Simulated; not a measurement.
**How much do the gradients of La₂HfO₅ depend on the method?**

Cell: a computed structure from the Materials Project (it need not be an observed phase), taken as it stands.

Space group Cmcm (No. 63); a = 4.2283, b = 12.0188, c = 11.1953 Å.

| site | Wyckoff | site symmetry | x | y | z |
| --- | --- | --- | --- | --- | --- |
| La | 8f | m.. | 0.5000 | 0.6384 | 0.0715 |
| Hf | 4c | m2m | 0.5000 | 0.6704 | 0.7500 |
| O7 | 8f | m.. | 0.5000 | 0.5509 | 0.6204 |
| O8 | 8f | m.. | 0.5000 | 0.7828 | 0.9028 |
| O11 | 4c | m2m | 0.5000 | 0.7830 | 0.2500 |

One atom of each set is listed; the run and its k-mesh use a cell of 16 atoms with edges of 6.37, 6.37, 11.20 Å.

First run. Method: Kohn–Sham DFT, PBE, plane waves and PAW, scalar-relativistic, 420 eV cutoff, Γ-centred 6×6×2 k-points, Fermi–Dirac smearing 0.02 eV.

```
site  V_zz (10²¹ V/m²)     η
  La             13.55  0.94
  Hf             19.78  0.89
  O7              1.49  0.80
  O8              1.58  0.67
 O11              2.13  0.77
```

Second run. The same atoms and settings, except that the gradients are read without the response of the frozen cores to their surroundings (frozen_core: stored), which the first run includes.

Question: Given the first result, estimate the second.

Answer: 

```json
{"site": "La", "V_zz": "13.28", "η": "0.93", "change of V_zz": "-0.27"}
{"site": "Hf", "V_zz": "19.12", "η": "0.86", "change of V_zz": "-0.66"}
{"site": "O7", "V_zz": "1.49", "η": "0.82", "change of V_zz": "0.00"}
{"site": "O8", "V_zz": "1.60", "η": "0.67", "change of V_zz": "+0.02"}
{"site": "O11", "V_zz": "2.20", "η": "0.77", "change of V_zz": "+0.07"}
```

The largest change of V_zz is on Hf, from 19.78 to 19.12. In per cent, |V_zz| changes by -2 on La, -3 on Hf, 0 to +3 on O (all sites that start above 0.5).

Without spin–orbit coupling the gradients at and beside Hf can be off by some per cent, at some sites by more.

Of two timed runs behind this (inputs of 16 atoms), the shorter took 80 s of wall time and the longer 86 s, on one thread of Arm Neoverse V2. Launch command: `dft run input.yaml --threads 1 --pin off --max-ram 2560MiB --backend cpu --events-out ev --progress --plain --runs-dir out`. The hosts were shared, so the times are rough. The program was a development build.
